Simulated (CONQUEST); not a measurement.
# SrC2 (I4/mmm) in CONQUEST: reference runs

How does SrC2 come out in PBEsol? The cell is run as given and disturbed.

Program: CONQUEST 1.3. These are calculated values, not measurements. Logs are shortened: lines on timing, memory, paths and dates and some standing lists are left out, and cuts for length are marked.

## Step 1: The structure

The structure is tetragonal, space group I4/mmm (No. 139). The conventional cell has a = 4.114 Å, b = 4.114 Å, c = 6.766 Å, α = 90.00°, β = 90.00°, γ = 90.00°. Around Sr (site symmetry 4/mmm) lie 10 C at 2.79 to 2.97 Å. C (site symmetry 4mm) has 1 C at 1.19 Å as nearest neighbours.

## Step 2: Single point, PBEsol

Conquest_input

```
IO.Title SrC2
IO.Coordinates coords.dat
IO.FractionalAtomicCoords T
IO.Iprint 2
IO.Iprint_init 1
General.NumberOfSpecies 2
General.PseudopotentialType hamann
AtomMove.TypeOfRun static
AtomMove.FullStress T
Grid.GridCutoff 120
DM.SolutionMethod diagon
Diag.MPMesh T
Diag.GammaCentred T
Diag.MPMeshX 7
Diag.MPMeshY 7
Diag.MPMeshZ 4
Diag.kT 0.00183747
minE.SCTolerance 1e-6
SC.MaxIters 100
IO.AtomChargeOutput T
IO.DumpChargeDensity T
IO.DumpESPot T
%block ChemicalSpeciesLabel
1 87.620 Sr
2 12.010 C
%endblock
```

coords.dat

```
    7.7749001945     0.0000000000     0.0000000000
    0.0000000000     7.7749001945     0.0000000000
    0.0000000000     0.0000000000    12.7858869592
6
  0.0000000000   0.0000000000   0.0000000000 1 T T T
  0.5000000000   0.5000000000   0.5000000000 1 T T T
  0.0000000000   0.0000000000   0.5880000000 2 T T T
  0.5000000000   0.5000000000   0.0880000000 2 T T T
  0.0000000000   0.0000000000   0.4120000000 2 T T T
  0.5000000000   0.5000000000   0.9120000000 2 T T T
```

Potentials or basis: PseudoDojo NC PBEsol, DZP, grid cutoff 120 Ha.

Command:

```sh
OMP_NUM_THREADS=1 Conquest
```

Output:

```text
Simulation cell dimensions:     7.7749 a0 x     7.7749 a0 x    12.7859 a0

      Atomic coordinates (a0)
         Atom         X         Y         Z  Species
            1    0.0000    0.0000    0.0000        1
            2    3.8875    3.8875    6.3929        1
            3    0.0000    0.0000    7.5181        2
            4    3.8875    3.8875    1.1252        2
            5    0.0000    0.0000    5.2678        2
            6    3.8875    3.8875   11.6607        2

         Monkhorst-Pack mesh:   7 x   7 x   4 gamma-centred
        This calculation includes non-local pseudopotentials,
         with a maximum core radius of     10.09830799

    Job title: SrC2
    Job to be run: static calculation

[... 5 lines left out ...]
      Using Fermi-Dirac smearing

    Integration grid size:     40 x   40 x   64

    Integration grid spacing:  0.194 a0 x 0.194 a0 x 0.200 a0

    Number of species:  2
    --------------------------------------------------------
    |   #  mass (au)  Charge (e)  SF Rad (a0)  NSF  Label  |
    --------------------------------------------------------
    |   1     87.620      10.000       10.389   14  Sr     |
    |   2     12.010       4.000        6.593   13  C      |
    --------------------------------------------------------
          SCF tolerance:                 0.00000100
          SCF iterations:               100

    LibXC version:  6. 2. 2
    Using the GGA functional Perdew, Burke & Ernzerhof SOL
    Using the GGA functional Perdew, Burke & Ernzerhof SOL

           radial cut-off to be used is taken to be max PAO cut-off radius for this species:   10.098308

           greatest ang. mom. for making density from PAOs:  2

           radial cut-off to be used is taken to be max PAO cut-off radius for this species:    6.247137

           greatest ang. mom. for making density from PAOs:  2
    Minimum blocs/proc is     1600. Maximum blocs/proc is     1600
    set_atom_dens: In set_atomic_density, electrons :      36.000000000000
 matrix_size & matrix_size_padH =           80          80

    Screened ion int: energy:     -61.930533382336 Ha

    new_SC_potl: Starting.  Tolerance:  0.10000E-05

    PulayMixSC: Starting Pulay mixing, A_up =  0.500 A_dn =  0.500
    PulayMixSC: Spin non-polarised calculation.
          Harris-Foulkes Energy            :       -92.543908247316466 Ha
          (TS=0 as O(N) or entropic contribution is negligible)
          DFT Total Energy                 :       -92.081058904912069 Ha
          Total number of electrons        :        36.000000000001478
    PulayMixSC: Pulay iteration     1 residual:              0.79511E-02
          Harris-Foulkes Energy            :       -92.333096644783637 Ha
          (TS=0 as O(N) or entropic contribution is negligible)
          DFT Total Energy                 :       -92.318119051398028 Ha
          Total number of electrons        :        36.000031404589706
    PulayMixSC: Pulay iteration     2 residual:              0.25352E-02
          Harris-Foulkes Energy            :       -92.326322455547768 Ha
          (TS=0 as O(N) or entropic contribution is negligible)
          DFT Total Energy                 :       -92.325333571475440 Ha
          Total number of electrons        :        36.000052875223396
    PulayMixSC: Pulay iteration     3 residual:              0.11042E-02
          Harris-Foulkes Energy            :       -92.325648998563324 Ha
          (TS=0 as O(N) or entropic contribution is negligible)
          DFT Total Energy                 :       -92.325544698304753 Ha
          Total number of electrons        :        36.000074388600538
    PulayMixSC: Pulay iteration     4 residual:              0.13674E-03
          Harris-Foulkes Energy            :       -92.325613706359576 Ha
          (TS=0 as O(N) or entropic contribution is negligible)
          DFT Total Energy                 :       -92.325595910688321 Ha
          Total number of electrons        :        36.000075368989989
    PulayMixSC: Pulay iteration     5 residual:              0.42164E-04
          Harris-Foulkes Energy            :       -92.325606830498458 Ha
          (TS=0 as O(N) or entropic contribution is negligible)
          DFT Total Energy                 :       -92.325606813968022 Ha
          Total number of electrons        :        36.000075721161444
    PulayMixSC: Pulay iteration     6 residual:              0.50031E-05
          Harris-Foulkes Energy            :       -92.325606849078952 Ha
          (TS=0 as O(N) or entropic contribution is negligible)
          DFT Total Energy                 :       -92.325606846859245 Ha
          Total number of electrons        :        36.000075852465507
    PulayMixSC: Pulay iteration     7 residual:              0.61870E-06
    PulayMixSC: Reached SCF tolerance of  0.61870E-06 after      7 iterations
      | Number of electrons      =        36.000076
      |* band energy as 2Tr[K.H] =       -25.483983279391197 Ha
      |  screened ion-ion energy =       -61.930533382335874 Ha
      |  Ha correction           =        -1.420392086406329 Ha
      |  XC correction           =        -3.490678559123983 Ha
      |* Harris-Foulkes energy   =       -92.325606849078952 Ha
      |* DFT total energy        =       -92.325606846859245 Ha
      |  estimated accuracy      =        -0.000000002219707 Ha

    force: Forces on atoms (Ha/a0)
    force:  Atom   X              Y              Z
    force:     1   0.0000000000   0.0000000000   0.0000000000
    force:     2   0.0000000000  -0.0000000000  -0.0000000000
    force:     3  -0.0000000000   0.0000000000   0.1891261674
    force:     4   0.0000000000   0.0000000000   0.1891261674
    force:     5   0.0000000000   0.0000000000  -0.1891261674
    force:     6   0.0000000000   0.0000000000  -0.1891261674

    force: Maximum force :        0.18912617(Ha/a0) on atom         4 in z direction
    force: Force Residual:        0.15442087 Ha/a0
    force: Total stress:          1.98825816     0.00000000     0.00000000 GPa
                             0.00000000     1.98825816     0.00000000
                             0.00000000     0.00000000   -29.88941777
    force: Average pressure:      8.63763381 GPa

    force: Finished force
    get_E_and_F: Change in energy during last step of electronic optimisation: -0.18580E-07

    BIBLIOGRAPHY: Please consider citing the following references in the conquest.bib file

    CONQUEST:         Bowler2002pt, Miyazaki2004, Nakata2020
    Basis:            Bowler2019
    DM:               Bowler:2006xr
    Pseudopotentials: Hamann2013, Bowler2019
    XC references from LibXC:
```

It took 93 s on 1 thread of Intel Xeon 6975P-C (Granite Rapids), shared host; peak memory 1 GiB.

Results:

| Property | Result |
| --- | --- |
| Free energy | -2512.3077 eV |
| Pressure | 8.6 GPa |
| Largest force | 9.725 eV/Å |
| Band gap on the k mesh | 1.83 eV |
| Mulliken charges | Sr +0.90; C -0.45 e |

Forces in eV/Å, atoms in the order of the input:
```
Sr   0.000  0.000  0.000
Sr   0.000  0.000  0.000
C    0.000  0.000  9.725
C    0.000  0.000  9.725
C    0.000  0.000 -9.725
C    0.000  0.000 -9.725
```

Stress tensor (GPa, compression positive):
```
-1.99  0.00  0.00
 0.00 -1.99  0.00
 0.00  0.00 29.89
```

Caveat: Mulliken charges move with the basis; the box holds several primitive cells, so bands are folded and the points are those of the box's own zone; an odd mesh through Γ misses points on the zone boundary, where band edges often lie; the basis of atomic orbitals isn't converged, which shifts pressures, moduli and gaps; forces of over 1 eV/Å show positions far from the minimum, so gaps and moduli don't describe the material at rest.

## Step 3: Single point, PBEsol (atoms moved at random, drawn with an rms of 0.05 Å)

Edit Conquest_input of step 2 so:

```diff
@@ -20,4 +20,2 @@
 IO.AtomChargeOutput T
-IO.DumpChargeDensity T
-IO.DumpESPot T
 %block ChemicalSpeciesLabel
```

coords.dat

```
    7.7749001945     0.0000000000     0.0000000000
    0.0000000000     7.7749001945     0.0000000000
    0.0000000000     0.0000000000    12.7858869592
6
  0.4947790000   0.5036430000   0.4968030000 1 T T T
  0.9947790000   0.0036430000   0.9968030000 1 T T T
  0.0054915000   0.0109425000   0.5891245000 2 T T T
  0.5054915000   0.5109425000   0.0891245000 2 T T T
  0.0075360000   0.0110450000   0.4155130000 2 T T T
  0.5075360000   0.5110450000   0.9155130000 2 T T T
```

Potentials or basis: PseudoDojo NC PBEsol, DZP, grid cutoff 120 Ha.

Command:

```sh
OMP_NUM_THREADS=1 Conquest
```

Run time: 2 min. Hardware: 1 thread of Intel Xeon 6975P-C (Granite Rapids), shared host; peak memory 1 GiB.

It converged, with:

```yaml
Free_energy: -2511.9459 eV
Pressure: 10.9 GPa
Largest_force: 12.036 eV/Å
Band_gap_on_the_k_mesh: 1.89 eV
Mulliken_charges: Sr +0.90; C -0.44, -0.46 e
```

Forces on the atoms (eV/Å):
```
Sr    0.117   0.071   0.123
Sr    0.117   0.071   0.123
C    -0.131  -0.039  11.891
C    -0.131  -0.039  11.891
C     0.016  -0.034 -12.036
C     0.016  -0.034 -12.036
```

Stress tensor (GPa, compression positive):
```
-1.99  0.09 -0.35
 0.09 -1.99 -0.04
-0.35 -0.04 36.65
```

Levels at points of the mesh, in eV from the valence-band top:
| k point | band 16 | band 17 | band 18 | band 19 | band 20 | band 21 |
| --- | --- | --- | --- | --- | --- | --- |
| (0.00, 0.00, 0.00) | -1.16 | -1.15 | -0.01 | 3.25 | 3.81 | 3.81 |
| (0.00, 0.00, 0.50) | -1.36 | -0.26 | -0.26 | 3.77 | 3.77 | 5.31 |

Caveat: Mulliken charges move with the basis; the box holds several primitive cells, so bands are folded and the points are those of the box's own zone; an odd mesh through Γ misses points on the zone boundary, where band edges often lie; the basis of atomic orbitals isn't converged, which shifts pressures, moduli and gaps.
